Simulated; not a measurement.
**Notes on TiSb$_{2}$**

```yaml
crystal:
  lattice:
    - [-3.37911, 3.37911, 2.94956]
    - [3.37911, -3.37911, 2.94956]
    - [3.37911, 3.37911, -2.94956]
  atoms:
    - { symbol: Sb, position: [0.65159, 0.15159, 0.80318] }
    - { symbol: Sb, position: [0.15159, 0.34841, 0.50000] }
    - { symbol: Sb, position: [0.34841, 0.84841, 0.19682] }
    - { symbol: Sb, position: [0.84841, 0.65159, 0.50000] }
    - { symbol: Ti, position: [0.25000, 0.25000, 0.00000] }
    - { symbol: Ti, position: [0.75000, 0.75000, 0.00000] }
```

The numbers come from plane-wave PAW DFT: PBE, no spin polarisation, 420 eV, 8×8×8 Γ-centred k points, fermi-dirac occupations (width 0.1 eV). Nothing was relaxed.

Q: Is there a gap?

A: It is a metal, with about 1.5 states/eV a cell as the mean within 0.25 eV of the Fermi level, mostly Ti d (61 %) and Sb p (33 %).

Q: What does the stress say?

A: The pressure is -1.9 GPa (compression positive), so with the atoms held at these fractions the cell would first shrink.

Q: How is the charge shared?

A: Bader charges in e: Ti +1.04, Sb -0.52. In the mean Ti gives up most and Sb takes most.

Q: Is it stable against the elements?

A: -0.39 eV an atom against the elements' usual phases (free molecules for gases, crystals otherwise, with no correction for O₂ or N₂), so it is bound against them; other compounds may still compete. Relaxing would lower it.

Origin: a database entry at a rescaled volume.

The run behind this (6 atoms in its input) took 95 s (wall time) on one thread (processor not recorded). The program was a development build.
